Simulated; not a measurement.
The cell comes from COD entry 1522416, which wasn't checked; take it as a given geometry. The listed cell was then made from it by scaling, straining or moving an atom.

An input for NbPd₃: DFT, LDA, PAW with the program's default frozen-core files, scalar-relativistic. The PAW files were made with PBE; their cores are remade for this functional.

Command: `dft run input.yaml --threads 1 --pin off --max-ram 4096MiB --backend cpu --events-out ev --progress --plain --runs-dir out` The run took 25 s on 1 thread of Arm Neoverse V2, on a shared host, peak memory 0.71 GiB.

```yaml
crystal:
  lattice:
    - [-1.8963, 1.8963, 3.98]
    - [1.8963, -1.8963, 3.98]
    - [1.8963, 1.8963, -3.98]
  atoms:
    - { symbol: Nb, position: [0.0, 0.0, 0.0] }
    - { symbol: Pd, position: [0.75, 0.25, 0.5] }
    - { symbol: Pd, position: [0.25, 0.75, 0.5] }
    - { symbol: Pd, position: [0.5, 0.5, 0.0] }
kpoints:
  mp_grid: { grid: [15, 15, 15] }
scf:
  occupations: { method: fermi_dirac, width: 0.03 }
hamiltonian:
  xc: lda
  pseudopotentials: { kind: paw }
output:
  forces: true
  stress: true
  eigenvalues: true
  efg: { contact_densities: true }
```

The results part of the log:

```
SCF 1 converged in 6 iterations: F = -24978.274103 eV  dr2 = 4.35e-8
  greatest PAW one-centre occupation: 0.998 electrons in one spin orbital (limit 2), on the Pd atom at site 3 (counted from 0), in its partial waves of l = 0
SCF converged after 6 iterations
Free energy (F): -24978.274103 eV
Harris-Foulkes:  -24978.274103 eV  (|F-HF|=2.80e-8)
Internal energy: -24978.268146 eV  (E = F + TS)
E sigma→0 (E₀):  -24978.271124 eV
Entropy (-TS):   -0.005957 eV (-1.489 meV/atom)
Fermi energy:    21.751445 eV
--- Per-component energies (eV) ---
  E_band       = -387.472746
  E_kinetic    = 1943.740615
  E_local      = -5850.955886  (includes V_loc(G=0)·N_el)
  E_nonlocal   = 787.429266
  E_hartree    = 2345.815645
  E_xc         = -683.084523
  E_vxc        = -853.932707  (∫ρ·V_xc dr)
  E_paw        = -13832.109009  (= ΣΔE_a)
  E_vpaw       = -1105.385732  (= ΣTr[D̂ρ^β])
  E_aug_tail   = 0.000619  (compensation charges beyond the density's cutoff)
  E_ewald      = -9691.572768
  E_core_change = 2.467896  (= ΣΔE_core)
  E_smearing   = -0.005957  (= −TS)
  E_closure    = 0.000000  (closes the sum)
  Σ components = -24978.274103   (vs F -24978.274103, Δ=0.00e0)
--- Forces (eV/Å), atoms counted from 1 ---
  atom   1  Nb     0.00000000     0.00000000     0.00000000
  atom   2  Pd     0.00000000     0.00000000     0.00000000
  atom   3  Pd     0.00000000    -0.00000000     0.00000000
  atom   4  Pd     0.00000000     0.00000000     0.00000000
  max |Σ_I F_I| component: 4.16e-17 eV/Å
--- Stress (GPa, compression-positive) ---
        7.017293       0.000000      -0.000000
        0.000000       7.017293      -0.000000
        0.000000       0.000000       2.971026
  P = ⅓ Tr σ = 5.6685 GPa (56.685 kbar)
--- PAW observables at the nuclei: V_zz in 10²¹ V/m², potentials from the cell's mean, atoms counted from 1 ---
  atom   1  Nb V_zz =    -2.374760   η = 0.0000   by run symmetry: allowed
            electrostatic potential = -6147.772170 V   contact ρ = 538590.212484 e/Å³
  atom   2  Pd V_zz =    +2.470919   η = 0.0000   by run symmetry: allowed
            electrostatic potential = -7257.478622 V   contact ρ = 862120.965421 e/Å³
  atom   3  Pd V_zz =    +2.470919   η = 0.0000   by run symmetry: allowed
            electrostatic potential = -7257.478622 V   contact ρ = 862120.965421 e/Å³
  atom   4  Pd V_zz =   -12.349867   η = 0.0000   by run symmetry: allowed
            electrostatic potential = -7257.453604 V   contact ρ = 862129.421229 e/Å³
--- Band table (eV; the first three rows and the last of 288) ---
  k-point 0: bands = ["-63.0828", "-63.0200", "-62.9827", "-33.7594", "-28.9759", "-28.9632", "-28.9632", "-28.9041", "-28.9041", "-28.8318", "-28.6353", "-28.6353", "-28.6210", "-9.8695", "-9.8695", "-9.8523", "13.6618", "15.2655", "15.6305", "16.2945", "16.3702", "17.4729", "17.4729", "17.6751", "17.6751", "17.9161", "18.8663", "18.8663", "19.3456", "19.4531", "20.3472", "21.5674", "22.3243", "23.0151", "23.2312", "23.2312", "24.0862", "25.0528", "30.5816", "30.5816", "31.1204"]
  k-point 1: bands = ["-63.0820", "-63.0197", "-62.9839", "-33.7598", "-28.9741", "-28.9679", "-28.9626", "-28.9052", "-28.8919", "-28.8282", "-28.6479", "-28.6345", "-28.6218", "-9.8753", "-9.8711", "-9.8524", "13.7860", "15.3488", "15.7126", "16.3762", "16.4400", "17.3846", "17.5466", "17.5798", "17.7067", "17.9760", "18.8142", "18.8327", "19.4027", "19.4639", "20.2856", "21.4193", "22.3468", "22.4092", "22.8873", "23.2286", "24.7213", "25.0222", "30.3520", "30.4186", "30.4361"]
  k-point 2: bands = ["-63.0799", "-63.0186", "-62.9870", "-33.7605", "-28.9804", "-28.9701", "-28.9613", "-28.9070", "-28.8574", "-28.8191", "-28.6833", "-28.6323", "-28.6242", "-9.8901", "-9.8758", "-9.8526", "14.1433", "15.5504", "15.9846", "16.6093", "16.6432", "17.1460", "17.2990", "17.7566", "17.7669", "18.1353", "18.7768", "18.7948", "19.3819", "19.4802", "20.1157", "21.1186", "21.4272", "22.3639", "22.5552", "23.2008", "23.9979", "26.3458", "29.4760", "29.6422", "29.9786"]
  k-point 287: bands = ["-63.0677", "-63.0346", "-62.9834", "-33.7659", "-29.0159", "-29.0157", "-28.8822", "-28.8402", "-28.8389", "-28.8298", "-28.7132", "-28.6462", "-28.6415", "-9.8733", "-9.8676", "-9.8650", "15.1344", "15.3888", "15.6733", "15.6833", "15.8458", "15.9461", "16.5552", "16.8393", "18.6569", "19.0598", "19.3809", "19.7787", "20.1665", "20.2094", "20.5485", "20.6563", "21.4196", "23.4402", "23.7312", "23.9722", "23.9874", "24.3523", "24.8681", "25.6950", "32.6872"]
```
